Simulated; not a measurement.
**YSb: biaxial strain in the a-b plane**

The task here is to estimate one member of a computed series from the others.

The COD entry's cell or inner coordinates are ideal or old and differ from later refinements, so a difference from it is no clean test against experiment.

Program: an electronic-structure code. Level of theory: DFT PBEsol, scalar-relativistic, plane waves, PAW. These are calculated values, not measurements.

**The system as given**

Symmetry: Fm-3m, No. 225, cubic system. The conventional cell has a = 6.117 Å, b = 6.117 Å, c = 6.117 Å, α = 90.00°, β = 90.00°, γ = 90.00°. Y (site symmetry m-3m) has 6 Sb at 3.06 Å in its first shell of neighbours. Sb (site symmetry m-3m) is surrounded by 6 Y at 3.06 Å.

Coordinates:

```xyz
4
Lattice="3.0585 3.0585 0.0000 -3.0585 3.0585 0.0000 0.0000 0.0000 6.1170" Properties=species:S:1:pos:R:3 pbc="T T T"
Y     0.0000    3.0585    0.0000
Y     0.0000    0.0000    3.0585
Sb    0.0000    0.0000    0.0000
Sb    0.0000    3.0585    3.0585
```

The unstrained cell was computed beforehand with the same settings: E(σ→0) = -20411.1573 eV for 4 atoms, gap none (metal).

The first run:

File input.yaml:

```yaml
crystal:
  lattice:
    - [2.9973431639, 2.9973431639, 0.0]
    - [-2.9973431639, 2.9973431639, 0.0]
    - [0.0, 0.0, 6.1904311875]
  atoms:
    - { symbol: "Y", position: [0.5, 0.5, 0.0] }
    - { symbol: "Y", position: [0.0, 0.0, 0.5] }
    - { symbol: Sb, position: [0.0, 0.0, 0.0] }
    - { symbol: Sb, position: [0.5, 0.5, 0.5] }
basis:
  ecutwfc: 420
kpoints:
  mp_grid: { grid: [12, 12, 10] }
hamiltonian:
  xc: pbesol
scf:
  occupations: { method: gaussian, width: 0.1 }
output:
  forces: true
  stress: true
  eigenvalues: true
  write_density: true
  write_potential: true
  elf: true
  volumetric_format: npy
relax:
  adjacent_minimum: "off"
  f_tol: 0.008
  max_steps: 40
  cell: { stress_tol: 0.015, fix: [a, b, gamma] }
```

Command:

```sh
> dft run input.yaml --threads 1 --pin off --max-ram 2560MiB --backend cpu --events-out ev --progress --plain --runs-dir out
```

Among the steps run: Strain -2.0 %; The cell strained by +2.0 %; At -4.0 %; At +4.0 %; At -6.0 %; Strain +6.0 %.

One of the session's tables, all rows but one given; the rest of the session is left out.

Lengths are those of the vectors of the cell that was run; stresses in GPa:

| strain (%) | ΔE (meV/atom) | a (Å) | b (Å) | c (Å) |
| --- | --- | --- | --- | --- |
| -6.0 | 140.5 | 4.066 | 4.066 | 6.194 |
| -4.0 | ? | ? | ? | ? |
| -2.0 | 13.5 | 4.239 | 4.239 | 6.143 |
| +0.0 | 0.0 | 4.325 | 4.325 | 6.117 |
| +2.0 | 11.7 | 4.412 | 4.412 | 6.091 |
| +4.0 | 43.5 | 4.498 | 4.498 | 6.066 |
| +6.0 | 91.2 | 4.585 | 4.585 | 6.043 |

Q: Estimate the row for strain (%) = -4.0 from the others.

Worked estimate for «ΔE (meV/atom)». A straight line through the neighbours (-6.0, 140.5) and (-2.0, 13.5) gives 140.5 + (13.5 − 140.5) × (-4.0 + 6.0) / (-2.0 + 6.0) = 77.0; a parabola fitted to 3 rows on both sides gives 60.3.

As computed: ΔE (meV/atom): 57.9; a (Å): 4.152; b (Å): 4.152; c (Å): 6.169. In «ΔE (meV/atom)» the line misses by +19.1 and the parabola by +2.4.

ΔE is over the unstrained cell. Stress in GPa, positive in compression, on the Cartesian axes of the input. 

Wall times: PBEsol single point (4 atoms), 15 s on one thread of Intel Xeon 6975P-C (Granite Rapids); PBEsol cell relaxation (7 runs, 2 to 4 atoms), 16 s to 3.3 min each on one thread of Arm Neoverse V2. Each time covers all that its run computed. The hosts were shared, so the times are rough. The program was a development build.
